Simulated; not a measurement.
**MgS: the effect of functional**

Crystal: MgS.

```
S Mg
1.0
     0.00000    2.85188    2.85188
     2.85188    0.00000    2.85188
     2.85188    2.85188    0.00000
S Mg
1 1
Direct
  0.25000 0.25000 0.25000
  0.00000 0.00000 0.00000
```

The cell comes from a database or a generator and needn't be the stable form of this composition.

The cell isn't the ideal one: volume scaled by 1.02.

Alike in all runs:

- Program: an electronic-structure code
- Task: single point
- Potentials or basis: all-electron LAPW, scalar-relativistic
- Basis error allowed: 0.001 eV/atom
- k mesh: 8 × 8 × 8
- Occupations: fermi-dirac, width 0.05 eV
- Spin: no spin polarisation

```tsv
functional	cutoff	gap on the mesh (eV)	pressure (GPa)
LDA	206 eV (chosen from the basis error)	3.08	-3.2
PBEsol	205 eV (chosen from the basis error)	3.19	-1.5
r2SCAN	205 eV (chosen from the basis error)	?	?
```

What does the run with functional r2SCAN give?

gap on the mesh 4.03 eV; pressure -1.3 GPa.

A k mesh can miss the band edges.

Wall-clock times with 2 atoms in the input: PBEsol single point, 17 s; r2SCAN single point, 17 s; LDA single point, 21 s. They ran on one thread of Intel Xeon at 2.5 GHz (Skylake/Cascade Lake). Each time covers all that its run computed. The hosts were shared, and the program was a development build.
